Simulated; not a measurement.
# Symmetry broken, then relaxed in K

Theory: DFT PBEsol, scalar-relativistic, plane waves, PAW. Cutoff 420 eV, Γ-centred 8×8×6 k-points, Gaussian smearing of 0.15 eV. No spin polarisation. Energies are free energies at this smearing, counted from the undisturbed cell; pressure is positive in compression.

Zero of the scan (relaxed at this level; this form isn't the usual structure):

```xyz
2
Lattice="2.3491 -4.0243 0.0000 2.3491 4.0243 0.0000 0.0000 0.0000 7.5280" Properties=species:S:1:pos:R:3 pbc="T T T"
K     2.3491   -2.6633    1.8820
K     2.3491    2.6633    5.6460
```

The atoms are displaced (Å, in the unstrained cell):

| atom | ux | uy | uz |
| --- | --- | --- | --- |
| K1 | 0.272 | 0.872 | 0.348 |
| K2 | -0.272 | -0.872 | -0.348 |

The cell is strained by (-0.0169, 0.0066, -0.0160, 0.0024, 0.0431, 0.0222) (xx, yy, zz, yz, xz, xy; engineering shear). Cell and atoms are then relaxed.

Question: Does the relaxation return to the undisturbed structure?

Answer: No. It ends 0.7 meV/atom above it, nearly level but in another symmetry or volume. The disturbance itself cost 94.0 meV/atom. The final space group reads C2/m (tolerance 0.05 Å) and the volume changes by 0.75 %.

Final structure:

```
CELL_PARAMETERS angstrom
2.42158 -3.93100 -0.01102
2.42415 3.92997 0.01690
0.01430 0.02520 7.52896
ATOMIC_POSITIONS crystal
K 0.68258 0.31516 0.25022
K 0.31742 0.68484 0.74978
```

The relaxation, step by step (energy from the first step; small jumps at an unchanged geometry come where the plane waves are selected anew for the new cell):

| step | ΔE (meV/atom) | largest force component (eV/Å) | pressure (GPa) |
| --- | --- | --- | --- |
| 1 | 0.0 | 0.437 | 0.46 |
| 2 | -24.8 | 0.351 | 0.44 |
| 3 | -68.8 | 0.114 | 0.35 |
| 4 | -91.3 | 0.016 | 0.10 |
| 5 | -93.0 | 0.006 | 0.03 |
| 6 | -93.2 | 0.003 | -0.01 |
| 7 | -93.2 | 0.002 | -0.01 |
| 8 | -93.4 | 0.002 | -0.02 |
| 9 | -93.4 | 0.002 | -0.02 |

Cost: 3 runs of about 2.9 core-minutes in all, on Arm Neoverse V2 (shared hosts).